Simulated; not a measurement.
Write the native input for the program that does the following.

- Task: single point
- Functional: PBE
- Potentials or basis: built-in PAW
- Cutoff: 420 eV (not typed: the program's choice for these potentials)
- k mesh: 6 × 6 × 6
- Occupations: fermi-dirac, width 0.05 eV
- Spin: no spin polarisation

The system is ThIn3.

```
Th In
1.0
     4.96000    0.00000    0.00000
     0.00000    4.96000    0.00000
     0.00000    0.00000    4.96000
Th In
1 3
Cartesian
  0.0041 0.0489 0.0120
  2.4822 2.5104 0.0176
  2.4445 -0.0094 2.4799
  -0.0232 2.4631 2.4720
```

The cell isn't the ideal one: atoms moved at random, drawn with an rms of 0.05 Å.

The input as run:

input.yaml

```yaml
crystal:
  lattice:
    - [4.96, 0.0, 0.0]
    - [0.0, 4.96, 0.0]
    - [0.0, 0.0, 4.96]
  atoms:
    - { symbol: Th, position: [0.000827, 0.009849, 0.002412] }
    - { symbol: In, position: [0.500435, 0.506129, 0.003543] }
    - { symbol: In, position: [0.492835, -0.001889, 0.499981] }
    - { symbol: In, position: [-0.00467, 0.496589, 0.498383] }
hamiltonian:
  xc: pbe
  pseudopotentials: { kind: paw }
kpoints:
  mp_grid: { grid: [6, 6, 6] }
scf:
  occupations: { method: fermi_dirac, width: 0.05 }
output:
  forces: true
  stress: true
  eigenvalues: true
  write_density: true
  write_potential: true
  elf: true
  volumetric_format: npy
```

Potentials or basis: built-in PAW.

The run is started by

```sh
$ dft run input.yaml --threads 2 --pin off --max-ram 5120MiB --backend cpu --events-out ev --progress --plain --runs-dir out
```

It gave:

```json
{
  "Pressure": "-6.3 GPa",
  "Largest force": "0.181 eV/Å",
  "Band gap on the k mesh": "none (metal or under the smearing width)"
}
```

Caveat: spin-orbit coupling is left out, which moves the levels of the heavy elements.

Wall time 23 s on 2 threads of Arm Neoverse V2 (shared host), peak memory 0.63 GiB.
